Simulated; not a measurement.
Runs of the program on CuF2. The structure is tetragonal, space group P4/mmm (No. 123). Conventional cell: a = 3.747 Å, b = 3.747 Å, c = 3.607 Å, α = 90.00°, β = 90.00°, γ = 90.00°. Cu (site symmetry 4/mmm) is surrounded by 4 F at 1.87 Å. Around F (site symmetry mmm) lie 2 Cu at 1.87 Å. The cell comes from a database or a generator and needn't be the stable form of this composition.

```tsv
level	U	gap on the mesh (eV)	pressure (GPa)
PBEsol	-	none	-3.1
PBEsol+U	Cu d U = 6 eV	none	(a)
PBEsol+U	Cu d U = 8 eV	none	(b)
PBEsol+U	Cu d U = 4 eV	none	-2.3
PBEsol+U	Cu d U = 2 eV	none	-2.7
```

Alike in all rows: task density of states; potentials or basis all-electron LAPW, scalar-relativistic; no spin polarisation; cell as given; k mesh 7 × 7 × 7; cutoff (eV) 456; smearing fermi-dirac 0.05 eV; basis error allowed 0.002 eV/atom.

Fill in the values left out.

(a) -1.9; (b) -1.5.

Caveats: an odd number of electrons without spin polarisation forces a metal; a magnetic or distorted state may lie lower; the run has no spin polarisation; U is the effective U less J, on atomic orbitals that reach past the spheres (some runs); U without spin polarisation on a metal has little footing (some runs); semilocal functionals often make such compounds metallic where correlation or magnetic order opens a gap, which also shifts bond lengths (some runs).

A gap of «none» marks a metal or a gap under the smearing width.

Time and hardware: 5 timed runs behind this (inputs of 3 atoms) took 11 to 13 s of wall time each (median 13 s), on 2 threads of Arm Neoverse V2. Launch command: `dft run input.yaml --threads 2 --pin off --max-ram 8192MiB --backend cpu --events-out ev --progress --plain --runs-dir out`. The hosts were shared, and the program was a development build.
